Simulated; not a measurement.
Input and command of a plane-wave DFT calculation:

```yaml
crystal:
  lattice:
    - [4.6294952395, -1.7012020371, 0.0095563523]
    - [4.6294952395, 1.7012020371, 0.0095563523]
    - [-3.8216981596, 0.0, 6.8794063269]
  atoms:
    - { symbol: Nb, position: [0.8407426318, 0.8407426318, 0.7999485667] }
    - { symbol: Nb, position: [0.1592573682, 0.1592573682, 0.2000514333] }
    - { symbol: P, position: [0.5972124223, 0.5972124223, 0.8986468145] }
    - { symbol: P, position: [0.4027875777, 0.4027875777, 0.1013531855] }
    - { symbol: P, position: [0.1343831096, 0.1343831096, 0.5259152985] }
    - { symbol: P, position: [0.8656168904, 0.8656168904, 0.4740847015] }
basis:
  ecutwfc: 420
kpoints:
  mp_grid: { grid: [16, 16, 8] }
hamiltonian:
  xc: pbesol
scf:
  occupations: { method: gaussian, width: 0.15 }
output:
  forces: true
  stress: true
  eigenvalues: true
```

```bash
dft run input.yaml --threads 2 --pin off --max-ram 5120MiB --backend cpu --events-out ev --progress --plain --runs-dir out
```

Processor: Arm Neoverse V2, 2 threads, on a host shared with other jobs.

**Question.** How long does it run, and how much memory does it take?

**Answer.** About 34 s on 2 threads of Arm Neoverse V2 (shared host), peak memory 1.3 GiB. It solves 29 bands at 554 k points (the mesh reduced by symmetry) with about 2129 plane waves, in 6 SCF iterations.
